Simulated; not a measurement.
# Pressure against volume: LiPd

```
CELL_PARAMETERS angstrom
2.76700 0.00000 0.00000
-1.38350 2.39629 0.00000
0.00000 0.00000 4.14900
ATOMIC_POSITIONS crystal
Li 0.66667 0.33333 0.00000
Pd 0.00000 0.00000 0.50000
```

The cell is COD entry 1540314, as deposited and not checked against the literature; nothing was relaxed.

Spin polarisation is left out, and whether a magnetic state lies lower isn't shown here.

All numbers are computed: DFT, PBEsol, all-electron LAPW, scalar-relativistic; DFT, PBEsol, PAW with the program's default frozen-core files, scalar-relativistic.

For LAPW: a Γ-centred 14×14×8 k mesh, Fermi–Dirac smearing of 0.05 eV, basis error target 0.25 meV/atom, no spin polarisation. PAW takes a cutoff of 420 eV at this cell (files made with PBE, cores remade for this functional). The runs share mesh, smearing and spin set-up. Plane-wave (PAW) pressures include the program's estimate of the Pulay term.

The cell above is scaled evenly, with fractional coordinates and shape held.

Problem. Estimate the equilibrium volume and bulk modulus that full-potential LAPW gives for this fixed shape.

Solution. V0 = 13.46 Å³/atom, B0 = 95 GPa, B0′ = 4.9, from a third-order Birch–Murnaghan fit to these pressures:
| V/V(cell) | V (Å³/atom) | P, LAPW (GPa) | P, PAW (GPa) | free energy over the lowest listed, PAW (meV/atom) |
| --- | --- | --- | --- | --- |
| 0.9400 | 12.930 | 4.23 | 4.26 | 6.9 |
| 0.9600 | 13.205 | 1.93 | 1.96 | 1.6 |
| 0.9800 | 13.480 | -0.11 | -0.08 | 0.0 |
| 0.9900 | 13.617 | -1.04 | -1.01 | 0.5 |
| 1.0000 | 13.755 | -1.92 | -1.89 | 1.7 |
| 1.0100 | 13.893 | -2.74 | -2.71 | 3.7 |
| 1.0200 | 14.030 | -3.52 | -3.49 | 6.4 |
| 1.0400 | 14.305 | -4.94 | -4.91 | 13.6 |
| 1.0600 | 14.580 | -6.20 | -6.16 | 23.1 |

PAW's V0 lies 0.04 % from the all-electron value and its B0 -0.2 %. With shape and internal coordinates held, B0 is an upper bound to the relaxed modulus.

Run times: 18 timed runs behind this (inputs of 2 atoms) needed 4.7 to 53 s of wall time each (median 29 s), on one thread of Arm Neoverse V1. Launch command: `dft run input.yaml --threads 1 --pin off --max-ram 3072MiB --backend cpu --events-out ev --progress --plain --runs-dir out`. The hosts were shared with other jobs. The program was a development build.
